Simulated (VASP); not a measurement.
GaSb in VASP: convergence with ENCUT

Crystal: GaSb.

```
Sb Ga
1.0
     0.00000    3.05900    3.05900
     3.05900    0.00000    3.05900
     3.05900    3.05900    0.00000
Sb Ga
1 1
Direct
  0.75351 0.74594 0.75041
  0.00017 0.00177 0.99835
```

The cell isn't the ideal one: atoms moved at random, drawn with an rms of 0.02 Å.

| Item | Value |
| --- | --- |
| Program | VASP 6.6.1 |
| Task | single point |
| Functional | PBE |
| Potentials or basis | VASP PAW PBE potentials, release 64 (Sb, Ga) |
| Cutoff | 200 eV |
| k mesh | 6 × 6 × 6 |
| Occupations | gaussian, width 0.02 eV |
| Spin | no spin polarisation |

These are the settings of the first run; the series varies ENCUT, with any setting tied to it.

Hardware: 1 thread of Intel(R) Xeon(R) Platinum 8488C (Sapphire Rapids), with other jobs on the host.

```
 ENCUT  energy less the tightest run, at zero smearing (meV/atom)  SCF cycles  CPU time (s)  peak memory (GiB)
200 eV                                                       1.95          12           7.1               0.13
250 eV                                                       0.62          12             8               0.15
300 eV                                                       0.36          12           8.4               0.16
350 eV                                                       0.28          12            16               0.17
400 eV                                                       0.17          12            16               0.18
450 eV                                                       0.09          12            22                0.2
500 eV                                                       0.07          12            18               0.22
600 eV                                                       0.04          12            29               0.27
800 eV                                                       0.00          12            47               0.34
```

Against the tightest run, the energy stays within 1 meV/atom from 250 eV on. The tightest run that finished is the yardstick and may itself not be fully converged.
